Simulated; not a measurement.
NbAl3 under changes of volume

One of the cells (15.774 Å³/atom); the others are scaled copies at fixed shape and fractional positions:

```
Nb Al
1.0
    -1.91698    1.91698    4.29245
     1.91698   -1.91698    4.29245
     1.91698    1.91698   -4.29245
Nb Al
1 3
Cartesian
  0.0000 0.0000 0.0000
  1.9170 0.0000 2.1462
  0.0000 1.9170 2.1462
  0.0000 0.0000 4.2925
```

The cell comes from a database or a generator and needn't be the stable form of this composition.

- Program: an electronic-structure code
- Functional: r2SCAN
- Potentials or basis: built-in PAW
- Cutoff: 500 eV (not typed: the program's choice for these potentials)
- k mesh: 10 × 10 × 10
- Occupations: fermi-dirac, width 0.05 eV
- Spin: no spin polarisation

```tsv
volume (Å³/atom)	energy over the lowest point (meV/atom)	pressure (GPa)
14.828	25.96	9.4
15.143	10.97	5.9
15.459	2.53	2.7
15.774	0.00	-0.1
16.089	?	?
16.405	10.49	-5.0
16.720	22.53	-7.1
```

Task: What does the run at 16.089 Å³/atom give?

Result: Energy over the lowest point 2.82 meV/atom; pressure -2.7 GPa.

Worked out: A Birch-Murnaghan fit of order 3 (a polynomial in V^(-2/3)) to the other rows has its minimum at 15.76 Å³/atom with B0 = V·E''(V) = 136 GPa and B' = 4.0 at fixed shape and positions, which overstates the stiffness. It gives 2.82 meV/atom at 16.089 Å³/atom, against the run's 2.82, and -dE/dV = -2.7 GPa, against -2.7.

Energies are extrapolated to zero smearing.

Caveats: the PAW data sets come from PBE, with cores solved anew for the run's functional, which leaves a small shift of forces and pressure.

Timing: 7 timed runs behind this (r2SCAN single point; inputs of 4 atoms) needed 6.7 to 10 s of wall time each (median 9.2 s), on 2 threads of Intel Xeon Platinum 8488C (Sapphire Rapids). Launch command: `dft run input.yaml --threads 2 --pin off --max-ram 5632MiB --backend cpu --events-out ev --progress --plain --runs-dir out`. The hosts were shared, and the program was a development build.
